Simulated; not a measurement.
How much do the gradients of LiP₅ depend on the method?

Cell: a Materials Project structure (computed, not necessarily an observed phase), atoms as given.

```cif
data_LiP5
_symmetry_space_group_name_H-M 'Pna2_1'
_symmetry_Int_Tables_number 33
_cell_length_a 10.4935
_cell_length_b 6.6687
_cell_length_c 6.5738
_cell_angle_alpha 90.000
_cell_angle_beta 90.000
_cell_angle_gamma 90.000
loop_
_atom_site_label
_atom_site_type_symbol
_atom_site_symmetry_multiplicity
_atom_site_Wyckoff_symbol
_atom_site_fract_x
_atom_site_fract_y
_atom_site_fract_z
Li Li 4 a 0.9222 0.4556 0.0559
P5 P 4 a 0.9151 0.9167 0.4259
P9 P 4 a 0.9073 0.9037 0.9094
P13 P 4 a 0.1918 0.9221 0.1672
P17 P 4 a 0.3089 0.4475 0.1672
P21 P 4 a 0.1307 0.6110 0.1834
```

One atom of each set is listed.

First run. The numbers come from a DFT calculation (PBE, plane waves and PAW, scalar-relativistic, 420 eV cutoff, Γ-centred 3×5×5 k-points, Fermi–Dirac smearing 0.05 eV).

```json
{"site": "Li", "V_zz (10²¹ V/m²)": "0.14", "η": "0.69"}
{"site": "P5", "V_zz (10²¹ V/m²)": "-7.41", "η": "0.07"}
{"site": "P9", "V_zz (10²¹ V/m²)": "-7.09", "η": "0.07"}
{"site": "P13", "V_zz (10²¹ V/m²)": "-9.15", "η": "0.11"}
{"site": "P17", "V_zz (10²¹ V/m²)": "-8.12", "η": "0.14"}
{"site": "P21", "V_zz (10²¹ V/m²)": "-11.42", "η": "0.83"}
```

Second run. The same atoms and settings, except that the functional is r2SCAN and the cutoff is 500 eV.

Problem. What does the second run give?

Solution. 

```json
{"site": "Li", "V_zz": "0.13", "η": "0.64", "change of V_zz": "-0.01"}
{"site": "P5", "V_zz": "-7.76", "η": "0.08", "change of V_zz": "-0.35"}
{"site": "P9", "V_zz": "-7.46", "η": "0.07", "change of V_zz": "-0.37"}
{"site": "P13", "V_zz": "-9.58", "η": "0.10", "change of V_zz": "-0.43"}
{"site": "P17", "V_zz": "-8.53", "η": "0.14", "change of V_zz": "-0.41"}
{"site": "P21", "V_zz": "-11.95", "η": "0.83", "change of V_zz": "-0.53"}
```

The largest change of V_zz is on P21, from -11.42 to -11.95. In per cent, |V_zz| changes by +5 on P (all sites that start above 0.5).

With these PAW files V_zz is typically within 2 to 3 % of all-electron values, but misses above 10 % occur on Li.
For the first run: The largest force is 0.4 eV/Å, so the atoms aren't at the calculated equilibrium and relaxing them would move these values.

Of two timed runs behind this (inputs of 24 atoms), the shorter took 93 s of wall time and the longer 2.8 min, on one thread of Arm Neoverse V2. Launch command: `dft run input.yaml --threads 1 --pin off --max-ram 2560MiB --backend cpu --events-out ev --progress --plain --runs-dir out`. The hosts were shared with other jobs. The program was a development build.
